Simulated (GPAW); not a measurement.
Runs of GPAW 26.7.0 on Al. The structure is hexagonal, space group P6_3/mmc (No. 194). The conventional cell has a = 2.827 Å, b = 2.827 Å, c = 9.186 Å, α = 90.00°, β = 90.00°, γ = 120.00°. Around Al (site symmetry -6m2) lie 12 Al at 2.82 to 2.83 Å. Around Al (site symmetry -3m) lie 12 Al at 2.82 to 2.83 Å. This isn't the form of Al at room conditions, which is fcc.

```tsv
level	gap on the mesh (eV)	pressure (GPa)	relaxed volume (Å³/atom)
PBEsol+D3(BJ)	none	0.1	(a)
PBEsol+D3	none	0.1	(b)
PBEsol+D3(BJ)+ATM	none	0.2	15.66
PBEsol	none	0.0	16.25
PBEsol+D4	none	0.2	15.85
```

Alike in all rows: task relaxation of cell and atoms; potentials or basis PAW data sets generated in the run's folder for this functional, pw; no spin polarisation; cell relaxed; k mesh 9 × 9 × 3; cutoff (eV) 600; smearing fermi-dirac 0.05 eV.

**Question.** Fill in the values left out.

**Answer.** (a) 15.61; (b) 15.92.

Caveats: the real-space grid changes only in steps as the cell moves; pairwise dispersion overbinds metals, which lowers pressure and volume (some runs).

A gap of «none» marks a metal or a gap under the smearing width.

Run times: 5 timed runs behind this (inputs of 4 atoms) took 42 to 59 s of wall time each (median 50 s), on one thread of Intel Xeon Platinum 8488C (Sapphire Rapids). For example: PBEsol+D3 cell relaxation, 42 s; PBEsol cell relaxation, 59 s. The times give a sense of scale, and aren't a controlled comparison. The hosts were shared with other jobs.
